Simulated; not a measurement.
Cu2O (Cuprite):

```xyz
6
Lattice="4.2600 0.0000 0.0000 0.0000 4.2600 0.0000 0.0000 0.0000 4.2600" Properties=species:S:1:pos:R:3 pbc="T T T"
Cu    3.1950    1.0650    3.1950
Cu    3.1950    3.1950    1.0650
Cu    1.0650    3.1950    3.1950
Cu    1.0650    1.0650    1.0650
O     2.1300    2.1300    2.1300
O     0.0000    0.0000    0.0000
```

```yaml
Program: an electronic-structure code
Task: single point
Functional: PBE
Potentials_or_basis: built-in PAW
Cutoff: "420 eV (not typed: the program's choice for these potentials)"
k_mesh: 6 × 6 × 6
Occupations: fermi-dirac, width 0.05 eV
Spin: no spin polarisation
```

On this cell: pressure 3.2 GPa; largest force zero by symmetry; band gap on the k mesh 0.53 eV, direct.

The same run follows on a disturbed copy (atoms moved at random, drawn with an rms of 0.05 Å):

```xyz
6
Lattice="4.2600 0.0000 0.0000 0.0000 4.2600 0.0000 0.0000 0.0000 4.2600" Properties=species:S:1:pos:R:3 pbc="T T T"
Cu    3.1914    1.0158    3.1569
Cu    3.1946    3.1773    1.0081
Cu    1.0411    3.2143    3.2195
Cu    1.0875    1.0856    1.0591
O     2.1162    2.1641    2.1498
O    -0.0054    0.0107   -0.0014
```

Question: What does the disturbed cell give?

Answer: The energy moves by +5.6 meV/atom; pressure 3.3 GPa; largest force 0.574 eV/Å; band gap on the k mesh 0.53 eV, direct.

Forces in eV/Å, atoms in the order of the input:
```
Cu  -0.272  0.399 -0.165
Cu  -0.315 -0.206  0.433
Cu   0.310 -0.249 -0.274
Cu  -0.158 -0.060 -0.044
O    0.293 -0.155 -0.160
O    0.142  0.271  0.210
```

Stress tensor (GPa, compression positive):
```
 3.27 -0.65 -0.74
-0.65  3.26  0.27
-0.74  0.27  3.25
```

A k mesh can miss the band edges.

Time and hardware: of two timed runs behind this (PBE single point; inputs of 6 atoms), the shorter needed 3.6 s of wall time and the longer 31 s, on 2 threads of Intel Xeon at 2.7 GHz. Launch command: `dft run input.yaml --threads 2 --pin off --max-ram 5120MiB --backend cpu --events-out ev --progress --plain --runs-dir out`. The hosts were shared with other jobs. The program was a development build.
